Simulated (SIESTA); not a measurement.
**KMnF3 under changes of volume**

One of the cells (14.705 Å³/atom); the others are scaled copies at fixed shape and fractional positions:

```
CELL_PARAMETERS angstrom
4.18930 0.00000 0.00000
0.00000 4.18930 0.00000
0.00000 0.00000 4.18930
ATOMIC_POSITIONS crystal
Mn 0.00000 0.00000 0.00000
K 0.50000 0.50000 0.50000
F 0.00000 0.00000 0.50000
F 0.00000 0.50000 0.00000
F 0.50000 0.00000 0.00000
```

- Program: SIESTA 5.4.2
- Functional: LDA
- Potentials or basis: PseudoDojo 0.4 standard (LDA files)
- Basis: DZP (energy shift 0.003 Ry; two zetas on semicore shells; d shell added on K)
- Grid cutoff: 800 Ry
- Energy shift: 0.003 Ry
- k mesh: 4 × 4 × 4
- Occupations: fermi-dirac, width 0.05 eV
- Spin: collinear spin, ferromagnetic start
- Starting moments: [4.0, 0.0, 0.0, 0.0, 0.0] μB

| volume (Å³/atom) | energy over the lowest point (meV/atom) | pressure (GPa) | gap on the mesh (eV) |
| --- | --- | --- | --- |
| 13.822 | 0.00 | -0.4 | 0.85 |
| 14.116 | 2.32 | -2.1 | 0.96 |
| 14.411 | 7.59 | -3.6 | 1.07 |
| 14.705 | ? | ? | ? |
| 14.999 | 25.56 | -6.2 | 1.18 |
| 15.293 | 37.88 | -7.2 | 1.23 |
| 15.587 | 51.97 | -8.1 | 1.27 |

Question: What does the run at 14.705 Å³/atom give?

Answer: Energy over the lowest point 15.39 meV/atom; pressure -4.9 GPa; gap on the mesh 1.14 eV.

Worked out: A Birch-Murnaghan fit of order 3 (a polynomial in V^(-2/3)) to the other rows has its minimum at 13.75 Å³/atom, just outside them, with B0 = V·E''(V) = 85 GPa and B' = 4.2. It gives 15.42 meV/atom at 14.705 Å³/atom, against the run's 15.39, and -dE/dV = -4.9 GPa, against -4.9. A parabola through the other rows of the gap, of slope 3.35 eV per unit of ln V there, gives 1.13 eV, against the run's 1.14.

Energies are extrapolated to zero smearing.

Caveats: short orbitals over semicore shells can move pressures by several GPa; the basis of atomic orbitals isn't converged, which shifts pressures, moduli and gaps; a cell with one magnetic atom can't hold antiferromagnetic order, which such compounds often take.

A mesh can miss the band edges.

Cost: 7 timed runs behind this (LDA single point; inputs of 5 atoms) took 1.8 to 2.3 min of wall time each (median 2 min), on one thread of Arm Neoverse V1. Launch command of the longest: `siesta KMnF3.fdf > KMnF3.out 2>&1`. The hosts were shared with other jobs.
